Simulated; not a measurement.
# BiO (R3m): equation of state

Aim: energy against volume of BiO in PBEsol, for its equilibrium volume and stiffness.

Everything below comes from runs of the program. Logs are shortened: lines on timing, memory, paths and dates and some standing lists are left out, and cuts for length are marked.

## 1. The structure

Symmetry: R3m, No. 160, trigonal system. The conventional cell has a = 4.000 Å, b = 4.000 Å, c = 9.367 Å, α = 90.00°, β = 90.00°, γ = 120.00°. Bi (site symmetry 3m) is surrounded by 4 O at 2.41 to 2.44 Å. Around O (site symmetry 3m) lie 4 Bi at 2.41 to 2.44 Å.

The cell comes from a database or a generator and needn't be the stable form of this composition.

## 2. Single point, PBEsol, 20.33 Å³/atom (volume scaled by 0.94)

The input, input.yaml:

```yaml
crystal:
  lattice:
    - [1.9590728313, 1.1310712265, 3.0585898092]
    - [-1.9590728313, 1.1310712265, 3.0585898092]
    - [0.0, -2.262142453, 3.0585898092]
  atoms:
    - { symbol: Bi, position: [0.007272, 0.007272, 0.007272] }
    - { symbol: O, position: [0.267728, 0.267728, 0.267728] }
hamiltonian:
  xc: pbesol
  pseudopotentials: { kind: paw }
kpoints:
  mp_grid: { grid: [8, 8, 8] }
scf:
  occupations: { method: fermi_dirac, width: 0.05 }
output:
  forces: true
  stress: true
  eigenvalues: true
```

Potentials or basis: built-in PAW.

On the command line:

```
> dft run input.yaml --threads 2 --pin off --max-ram 5632MiB --backend cpu --events-out ev --progress --plain --runs-dir out
```

What it wrote:

```text
Warning: RAYON_NUM_THREADS=2 ignored (pool sized by the plan → 2); use --threads N
Engine: dft, x86_64-unknown-linux-gnu
Pseudopotentials: kind: paw
Pseudopotential: Bi, paw, valence charge 15, recommended cutoff 420 eV (normal), Bi.paw
Pseudopotential: O, paw, valence charge 6, recommended cutoff 420 eV (normal), O.paw
Functional definition: PBEsol
  exchange = pbesol_x
  correlation = pbesol_c
Crystal: 2 atoms, lattice volume = 40.664 Å³
Basis set: ecut = 420 eV, 827 PW (Γ), exchange–correlation on 54×54×54 points (8 copies of the dense FFT grid, shifted against one another)
Bands: 15, of which v1, the nominal top of the filled ones, is band 11 counted from 1 (10 counted from 0)
Symmetry: 6 space group operations
Space group: R3m (ITA 160), of the structure as read, at distance tolerance 3.4e-5 Å
k-points: 65 of 512 (time reversal used)
Non-local potential: Bi, projectors of the file, l = 0: 2, l = 1: 2, l = 2: 2, l = 3: 2
Non-local potential: O, projectors of the file, l = 0: 2, l = 1: 2, l = 2: 1
PAW form: soft (Blöchl's): semilocal exchange-correlation on the pseudo side does not see the compensation charge
PAW frozen core: Bi, regenerated for the run's functional, and the local potential with it (the file was generated under x = pbe(κ = 0.804, μ = 0.2195149727645171), c = pbe(β = 0.06672455060314922))
PAW frozen core: O, regenerated for the run's functional, and the local potential with it (the file was generated under x = pbe(κ = 0.804, μ = 0.2195149727645171), c = pbe(β = 0.06672455060314922))
PAW one-centre angular grid: Bi, 590 points (default); XC on 64 Gauss nodes
PAW one-centre angular grid: O, 110 points (default); XC on 64 Gauss nodes
Initial density: superposition of atomic densities (neutral atoms: chi_scale 0, normalization atom), corrected by the library's trained network
Initial wavefunctions: pseudopotential atomic-orbital guess
Functional: x = pbesol(κ = 0.804, μ = 0.12345679012345678), c = pbesol(β = 0.046)
SCF iter   1: F=—  HF=-12801.393918 eV  |F-HF|=—  |Δ(HF+E_count)|=         —  Δρ=2.03e-2  dr2=1.76e-1  ethr=1.77e-3  ⟨swp⟩=5.7  Hψ=5113  notcnv=0
preconditioner: auto → LDOS  [metal: Δε(μ)=0.071 eV  Ē_g=20.302 eV  σ=0.050 eV  W_gap=0.34  n_scr=14 (ndim 8)  ℏωp=26.7 eV  f_vac=0.020  D(μ)=1.18/eV (n_scr^D=8)  β→1.0]
SCF iter   2: F=—  HF=-12801.360473 eV  |F-HF|=—  |Δ(HF+E_count)|=   3.34e-2  Δρ=3.36e-3  dr2=3.01e-3  ethr=8.39e-4  ⟨swp⟩=2.0  Hψ=1761  notcnv=0  defer=1
SCF iter   3: F=—  HF=-12801.359630 eV  |F-HF|=—  |Δ(HF+E_count)|=   8.43e-4  Δρ=1.58e-3  dr2=9.19e-4  ethr=1.43e-5  ⟨swp⟩=2.0  Hψ=1457  notcnv=0  defer=1
SCF iter   4: F=—  HF=-12801.359474 eV  |F-HF|=—  |Δ(HF+E_count)|=   1.57e-4  Δρ=4.81e-4  dr2=1.10e-4  ethr=4.38e-6  ⟨swp⟩=2.1  Hψ=1599  notcnv=0  defer=1
SCF iter   5: F=—  HF=-12801.359442 eV  |F-HF|=—  |Δ(HF+E_count)|=   3.18e-5  Δρ=1.12e-4  dr2=6.00e-6  ethr=5.23e-7  ⟨swp⟩=2.2  Hψ=1564  notcnv=0  defer=1
SCF iter   6: F=—  HF=-12801.359445 eV  |F-HF|=—  |Δ(HF+E_count)|=   2.99e-6  Δρ=3.14e-5  dr2=3.63e-7  ethr=2.86e-8  ⟨swp⟩=2.4  Hψ=1548  notcnv=0  defer=1
SCF iter   7: F=-12801.359445 eV  HF=-12801.359445 eV  |F-HF|=1.41e-8  |Δ(HF+E_count)|=   9.06e-9  Δρ=7.11e-6  dr2=2.66e-8  ethr=4.76e-10  ⟨swp⟩=6.1  Hψ=4775  notcnv=0
SCF 1 converged in 7 iterations: F = -12801.359445 eV  dr2 = 2.66e-8
SCF converged after 7 iterations
Free energy (F): -12801.359445 eV
Harris-Foulkes:  -12801.359445 eV  (|F-HF|=1.41e-8)
Internal energy: -12801.348447 eV  (E = F + TS)
E sigma→0 (E₀):  -12801.353946 eV
Entropy (-TS):   -0.010997 eV (-5.499 meV/atom)
Fermi energy:    10.769590 eV
--- Per-component energies (eV) ---
  E_band       = -103.515583
  E_kinetic    = 475.292006
  E_local      = -1839.998755  (includes V_loc(G=0)·N_el)
  E_nonlocal   = 612.943641
  E_hartree    = 604.154451
  E_xc         = -223.709077
  E_vxc        = -238.177274  (∫ρ·V_xc dr)
  E_paw        = -10660.651351  (= ΣΔE_a)
  E_vpaw       = -321.882396  (= ΣTr[D̂ρ^β])
  E_aug_tail   = 0.001844  (compensation charges beyond the density's cutoff)
  E_ewald      = -1769.506246
  E_core_change = 0.125040  (= ΣΔE_core)
  E_smearing   = -0.010997  (= −TS)
  E_closure    = -0.000000  (closes the sum)
  Σ components = -12801.359445   (vs F -12801.359445, Δ=0.00e0)
--- Forces (eV/Å), atoms counted from 1 ---
  atom   1  Bi     0.00000000     0.00000000     0.00645787
  atom   2  O     -0.00000000    -0.00000000    -0.00643831
  max |Σ_I F_I| component: 1.96e-5 eV/Å
--- Stress (GPa, compression-positive) ---
        2.548598       0.000000      -0.000000
        0.000000       2.548598       0.000000
        0.000000       0.000000       2.066280
  P = ⅓ Tr σ = 2.3878 GPa (23.878 kbar)
--- Band table (eV; the first three rows and the last of 65) ---
  k-point 0: bands = ["-13.0583", "-13.0583", "-13.0367", "-12.9975", "-12.9975", "-9.3021", "0.4947", "6.1188", "6.1188", "6.3835", "12.9981", "12.9981", "13.3628", "16.3364", "20.7644"]
  k-point 1: bands = ["-13.0720", "-13.0530", "-13.0323", "-12.9976", "-12.9963", "-9.1921", "0.3025", "6.0268", "6.1574", "6.3030", "12.1111", "13.1491", "13.3818", "17.5101", "20.1635"]
  k-point 2: bands = ["-13.1066", "-13.0440", "-13.0264", "-12.9941", "-12.9865", "-8.9082", "-0.1825", "5.8181", "6.0846", "6.1816", "11.1838", "13.4465", "13.4632", "17.9001", "19.7911"]
  k-point 64: bands = ["-13.1632", "-13.0417", "-13.0417", "-12.9634", "-12.9634", "-8.3939", "-0.4963", "5.4080", "5.5451", "5.5451", "11.1893", "13.1890", "13.1890", "17.0918", "20.6187"]
```

Run time: 1.6 s. Hardware: 2 threads of Intel Xeon 6975P-C (Granite Rapids), shared host; peak memory 0.37 GiB.

What came out:

```yaml
Free_energy: -12801.3594 eV
Pressure: 2.4 GPa
Largest_force: 0.006 eV/Å
Band_gap_on_the_k_mesh: none (metal or under the smearing width)
```

Caveat: the pressure holds a Pulay correction of +0.3 GPa for the finite cutoff; spin-orbit coupling is left out, which moves the levels of the heavy elements; an odd number of electrons without spin polarisation forces a metal; a magnetic or distorted state may lie lower; the PAW data sets come from PBE, with cores solved anew for the run's functional, which leaves a small shift of forces and pressure.

## 3. Single point, PBEsol, 20.76 Å³/atom (volume scaled by 0.96)

input.yaml, as its differences from that of step 2:

```diff
@@ -2,5 +2,5 @@
   lattice:
-    - [1.9590728313, 1.1310712265, 3.0585898092]
-    - [-1.9590728313, 1.1310712265, 3.0585898092]
-    - [0.0, -2.262142453, 3.0585898092]
+    - [1.9728695734, 1.1390367793, 3.0801298838]
+    - [-1.9728695734, 1.1390367793, 3.0801298838]
+    - [0.0, -2.2780735586, 3.0801298838]
   atoms:
```

Potentials or basis: built-in PAW.

On the command line:

```
> dft run input.yaml --threads 2 --pin off --max-ram 5632MiB --backend cpu --events-out ev --progress --plain --runs-dir out
```

Wall time 1.5 s (2 threads of Intel Xeon 6975P-C (Granite Rapids), shared host); peak memory 0.37 GiB.

The run converged. Its results:

* Free energy: -12801.3670 eV
* Pressure: 0.4 GPa
* Largest force: 0.017 eV/Å
* Band gap on the k mesh: none (metal or under the smearing width)

Caveat: the pressure holds a Pulay correction of +0.3 GPa for the finite cutoff; spin-orbit coupling is left out, which moves the levels of the heavy elements; an odd number of electrons without spin polarisation forces a metal; a magnetic or distorted state may lie lower; the PAW data sets come from PBE, with cores solved anew for the run's functional, which leaves a small shift of forces and pressure.

## 4. Single point, PBEsol, 21.20 Å³/atom (volume scaled by 0.98)

input.yaml, as its differences from that of step 3:

```diff
@@ -2,5 +2,5 @@
   lattice:
-    - [1.9728695734, 1.1390367793, 3.0801298838]
-    - [-1.9728695734, 1.1390367793, 3.0801298838]
-    - [0.0, -2.2780735586, 3.0801298838]
+    - [1.9864760004, 1.1468924536, 3.1013728301]
+    - [-1.9864760004, 1.1468924536, 3.1013728301]
+    - [0.0, -2.2937849072, 3.1013728301]
   atoms:
@@ -19 +19,5 @@
   eigenvalues: true
+  write_density: true
+  write_potential: true
+  elf: true
+  volumetric_format: npy
```

On the command line:

```
> dft run input.yaml --threads 2 --pin off --max-ram 5632MiB --backend cpu --events-out ev --progress --plain --runs-dir out
```

Wall time 2.1 s (2 threads of Intel Xeon 6975P-C (Granite Rapids), shared host); peak memory 0.38 GiB.

The run converged. Its results:

* Free energy: -12801.3643 eV
* Pressure: -1.3 GPa
* Largest force: 0.026 eV/Å
* Band gap on the k mesh: none (metal or under the smearing width)

Caveat: the pressure holds a Pulay correction of +0.3 GPa for the finite cutoff; spin-orbit coupling is left out, which moves the levels of the heavy elements; an odd number of electrons without spin polarisation forces a metal; a magnetic or distorted state may lie lower; the PAW data sets come from PBE, with cores solved anew for the run's functional, which leaves a small shift of forces and pressure.

## 5. Single point, PBEsol, 21.63 Å³/atom

The input, input.yaml:

```yaml
crystal:
  lattice:
    - [1.9998985427, 1.154641962, 3.1223286876]
    - [-1.9998985427, 1.154641962, 3.1223286876]
    - [0.0, -2.309283924, 3.1223286876]
  atoms:
    - { symbol: Bi, position: [0.007272, 0.007272, 0.007272] }
    - { symbol: O, position: [0.267728, 0.267728, 0.267728] }
hamiltonian:
  xc: pbesol
  pseudopotentials: { kind: paw }
kpoints:
  mp_grid: { grid: [8, 8, 8] }
scf:
  occupations: { method: fermi_dirac, width: 0.05 }
output:
  forces: true
  stress: true
  eigenvalues: true
```

On the command line:

```
> dft run input.yaml --threads 2 --pin off --max-ram 5632MiB --backend cpu --events-out ev --progress --plain --runs-dir out
```

Wall time 1.4 s (2 threads of Intel Xeon 6975P-C (Granite Rapids), shared host); peak memory 0.37 GiB.

Results (log left out):

```
Free energy            : -12801.3528 eV
Pressure               : -2.9 GPa
Largest force          : 0.035 eV/Å
Band gap on the k mesh : none (metal or under the smearing width)
```

Caveat: the pressure holds a Pulay correction of +0.3 GPa for the finite cutoff; spin-orbit coupling is left out, which moves the levels of the heavy elements; an odd number of electrons without spin polarisation forces a metal; a magnetic or distorted state may lie lower; the PAW data sets come from PBE, with cores solved anew for the run's functional, which leaves a small shift of forces and pressure.

## 6. Single point, PBEsol, 22.06 Å³/atom (volume scaled by 1.02)

input.yaml, as its differences from that of step 5:

```diff
@@ -2,5 +2,5 @@
   lattice:
-    - [1.9998985427, 1.154641962, 3.1223286876]
-    - [-1.9998985427, 1.154641962, 3.1223286876]
-    - [0.0, -2.309283924, 3.1223286876]
+    - [2.0131432899, 1.1622888204, 3.1430069636]
+    - [-2.0131432899, 1.1622888204, 3.1430069636]
+    - [0.0, -2.3245776407, 3.1430069636]
   atoms:
```

Potentials or basis: built-in PAW.

On the command line:

```
> dft run input.yaml --threads 2 --pin off --max-ram 5632MiB --backend cpu --events-out ev --progress --plain --runs-dir out
```

Run time: 1.3 s. Hardware: 2 threads of Intel Xeon 6975P-C (Granite Rapids), shared host; peak memory 0.38 GiB.

Results (log left out):

```yaml
Free_energy: -12801.3332 eV
Pressure: -4.3 GPa
Largest_force: 0.043 eV/Å
Band_gap_on_the_k_mesh: none (metal or under the smearing width)
```

Caveat: spin-orbit coupling is left out, which moves the levels of the heavy elements; an odd number of electrons without spin polarisation forces a metal; a magnetic or distorted state may lie lower; the PAW data sets come from PBE, with cores solved anew for the run's functional, which leaves a small shift of forces and pressure.

## 7. Single point, PBEsol, 22.50 Å³/atom (volume scaled by 1.04)

input.yaml, as its differences from that of step 6:

```diff
@@ -2,5 +2,5 @@
   lattice:
-    - [2.0131432899, 1.1622888204, 3.1430069636]
-    - [-2.0131432899, 1.1622888204, 3.1430069636]
-    - [0.0, -2.3245776407, 3.1430069636]
+    - [2.0262160152, 1.1698363618, 3.1634166717]
+    - [-2.0262160152, 1.1698363618, 3.1634166717]
+    - [0.0, -2.3396727237, 3.1634166717]
   atoms:
```

On the command line:

```
> dft run input.yaml --threads 2 --pin off --max-ram 5632MiB --backend cpu --events-out ev --progress --plain --runs-dir out
```

Wall time 1.5 s (2 threads of Intel Xeon 6975P-C (Granite Rapids), shared host); peak memory 0.37 GiB.

The run converged. Its results:

```yaml
Free_energy: -12801.3064 eV
Pressure: -5.6 GPa
Largest_force: 0.051 eV/Å
Band_gap_on_the_k_mesh: none (metal or under the smearing width)
```

Caveat: spin-orbit coupling is left out, which moves the levels of the heavy elements; an odd number of electrons without spin polarisation forces a metal; a magnetic or distorted state may lie lower; the PAW data sets come from PBE, with cores solved anew for the run's functional, which leaves a small shift of forces and pressure.

## 8. Single point, PBEsol, 22.93 Å³/atom (volume scaled by 1.06)

input.yaml, as its differences from that of step 7:

```diff
@@ -2,5 +2,5 @@
   lattice:
-    - [2.0262160152, 1.1698363618, 3.1634166717]
-    - [-2.0262160152, 1.1698363618, 3.1634166717]
-    - [0.0, -2.3396727237, 3.1634166717]
+    - [2.0391221977, 1.1772877498, 3.1835663657]
+    - [-2.0391221977, 1.1772877498, 3.1835663657]
+    - [0.0, -2.3545754995, 3.1835663657]
   atoms:
```

On the command line:

```
> dft run input.yaml --threads 2 --pin off --max-ram 5632MiB --backend cpu --events-out ev --progress --plain --runs-dir out
```

It took 1.6 s on 2 threads of Intel Xeon 6975P-C (Granite Rapids), shared host; peak memory 0.38 GiB.

It converged, with:

```
Free energy            : -12801.2733 eV
Pressure               : -6.7 GPa
Largest force          : 0.057 eV/Å
Band gap on the k mesh : none (metal or under the smearing width)
```

Caveat: spin-orbit coupling is left out, which moves the levels of the heavy elements; an odd number of electrons without spin polarisation forces a metal; a magnetic or distorted state may lie lower; the PAW data sets come from PBE, with cores solved anew for the run's functional, which leaves a small shift of forces and pressure.

## 9. Equation of state, PBEsol

Potentials or basis: built-in PAW.

This step only gathers the single runs of the series.

Results:

- Equilibrium volume: 20.86 Å³/atom
- Bulk modulus at fixed shape and positions: 87 GPa
- Pressure derivative of the bulk modulus: 4.5

Energy against volume, from the lowest point:
| volume (Å³/atom) | energy (meV/atom) |
| --- | --- |
| 20.332 | 3.76 |
| 20.765 | 0.00 |
| 21.197 | 1.34 |
| 21.630 | 7.10 |
| 22.063 | 16.89 |
| 22.495 | 30.27 |
| 22.928 | 46.85 |

Caveat: the cell was scaled at fixed shape and fractional positions, which overstates the stiffness of a crystal with free parameters, most of all of layers and chains; spin-orbit coupling is left out, which moves the levels of the heavy elements.
